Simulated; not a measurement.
# Au2S (Pn-3m): zero-pressure volume and bulk modulus with RPBE + D4

The task here is to estimate one member of a computed series from the others.

Method: DFT RPBE + D4, scalar-relativistic, plane waves, PAW.

1 further run of the same task is left out (it didn't finish). Runs told in other sessions of the task aren't counted.

## The system as given

It takes space group Pn-3m (No. 224, cubic). Conventional cell: a = 5.021 Å, b = 5.021 Å, c = 5.021 Å, α = 90.00°, β = 90.00°, γ = 90.00°. S (site symmetry -43m) is surrounded by 4 Au at 2.17 Å. Around Au (site symmetry -3m) lie 2 S at 2.17 Å.

Coordinates:

```cif
data_structure
_symmetry_space_group_name_H-M 'Pn-3m:1'
_symmetry_Int_Tables_number 224
_cell_length_a 5.0206
_cell_length_b 5.0206
_cell_length_c 5.0206
_cell_angle_alpha 90.000
_cell_angle_beta 90.000
_cell_angle_gamma 90.000
_cell_volume 126.55
loop_
_atom_site_label
_atom_site_type_symbol
_atom_site_symmetry_multiplicity
_atom_site_Wyckoff_symbol
_atom_site_fract_x
_atom_site_fract_y
_atom_site_fract_z
_atom_site_occupancy
S1 S 2 a 0.00000 0.00000 0.00000 1
Au1 Au 4 b 0.25000 0.25000 0.25000 1
```

An earlier run on this cell at PBE gave 19.37 GPa at 21.092 Å³/atom (6×6×6 mesh), mesh gap 1.38 eV. The cell is compressed at this level.

The first run:

The input, input.yaml:

```yaml
crystal:
  lattice:
    - [5.0205699262, 0.0, 0.0]
    - [0.0, 5.0205699262, 0.0]
    - [0.0, 0.0, 5.0205699262]
  atoms:
    - { symbol: S, position: [0.0, 0.0, 0.0] }
    - { symbol: S, position: [0.5, 0.5, 0.5] }
    - { symbol: Au, position: [0.25, 0.25, 0.25] }
    - { symbol: Au, position: [0.25, 0.75, 0.75] }
    - { symbol: Au, position: [0.75, 0.75, 0.25] }
    - { symbol: Au, position: [0.75, 0.25, 0.75] }
basis:
  ecutwfc: 420
  ecutrho_ratio: 4
kpoints:
  mp_grid: { grid: [6, 6, 6] }
hamiltonian:
  xc: rpbe
  dispersion: d4
scf:
  occupations: { method: gaussian, width: 0.05 }
output:
  forces: true
  stress: true
  eigenvalues: true
```

Run with:

```
> dft run input.yaml --threads 4 --pin off --max-ram 8192MiB --backend cpu --events-out ev --progress --plain --runs-dir out
```

Steps of the session up to this table: At the given cell; Stepping to 23.255 Å³/atom; Stepping to 24.251 Å³/atom; Volume × 0.98 of the new zero; Volume × 1.02 of the new zero; Volume × 0.96 of the new zero; Volume × 1.04 of the new zero.

One table of the session follows, with a row left open; its other results are not shown here.

It belongs to the step «Energy and pressure against volume». 

```
volume (Å³/atom)  energy (meV/atom)  pressure (GPa)
          23.281              10.55            3.55
          23.766                  ?               ?
          24.251               0.00            0.08
          24.736               1.98           -1.36
          25.221               8.04           -2.63
```

Estimate the missing values for volume (Å³/atom) = 23.766.

Worked estimate for «energy (meV/atom)». A straight line through the neighbours (23.281, 10.55) and (24.251, 0.00) gives 10.55 + (0.00 − 10.55) × (23.766 − 23.281) / (24.251 − 23.281) = 5.28; a parabola fitted to 3 rows on both sides gives 2.86.

**Answer.** energy (meV/atom): 2.66; pressure (GPa): 1.71. In «energy (meV/atom)» the line misses by +2.62 and the parabola by +0.20.

Run times: 8 of the runs behind this (inputs of 6 atoms) needed 2.1 to 2.5 s of wall time each (median 2.4 s), on 4 threads of Arm Neoverse V1. Among them: PBE single point, 2.1 s. The hosts were shared, and the program was a development build.
